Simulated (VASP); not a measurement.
Input of a VASP 6.6.1 run:

Contents of INCAR:

```
SYSTEM = LiAlO2
PREC = Accurate ; ENCUT = 520
EDIFF = 1E-7 ; ISMEAR = -1
SIGMA = 0.05 ; LREAL = .False.
LASPH = .True. ; NELM = 60
ALGO = Normal ; ISIF = 2
LWAVE = .False. ; LCHARG = .False.
GGA = PE ; NBANDS = 17
```

The input KPOINTS:

```
regular mesh
0
Gamma
  11 11 11
  0 0 0
```

The input POSCAR:

```
LiAlO2
1.0
    1.3966158926      0.8063365616      4.7056699068
   -1.3966158926      0.8063365616      4.7056699068
    0.0000000000     -1.6126731231      4.7056699068
Al O Li
1 2 1
Direct
    0.4775380000      0.5207360000      0.4990910000
    0.7470370000      0.7534630000      0.7800280000
    0.2442600000      0.2505290000      0.2116960000
   -0.0095590000      0.0066430000      0.0077930000
```

Potentials or basis: VASP PAW PBE potentials, release 64 (Al, O, Li_sv).

The run is started by

```console
$ cat potpaw_PBE.64/Al/POTCAR potpaw_PBE.64/O/POTCAR potpaw_PBE.64/Li_sv/POTCAR > POTCAR
$ mpirun -np 1 vasp_std > vasp.out
```

Question: Estimate the band gap on the k mesh.

Answer: 6.56 eV, indirect (least direct gap 6.64 eV).

Question: Estimate the largest force.

Answer: 1.117 eV/Å.

Forces in eV/Å, atoms in the order of the input:
```
Al   0.542  0.128 -0.112
O   -0.258  0.518 -0.584
O   -0.289 -0.649  0.862
Li   0.005  0.003 -0.166
```

Caveat: an odd mesh through Γ misses points on the zone boundary, where band edges often lie.

Run time: the PBE single point behind this (4 atoms in its input) needed 12 min of wall time on one MPI rank of Intel Xeon Platinum 8488C (Sapphire Rapids). The host was shared with other jobs, which can slow a run.
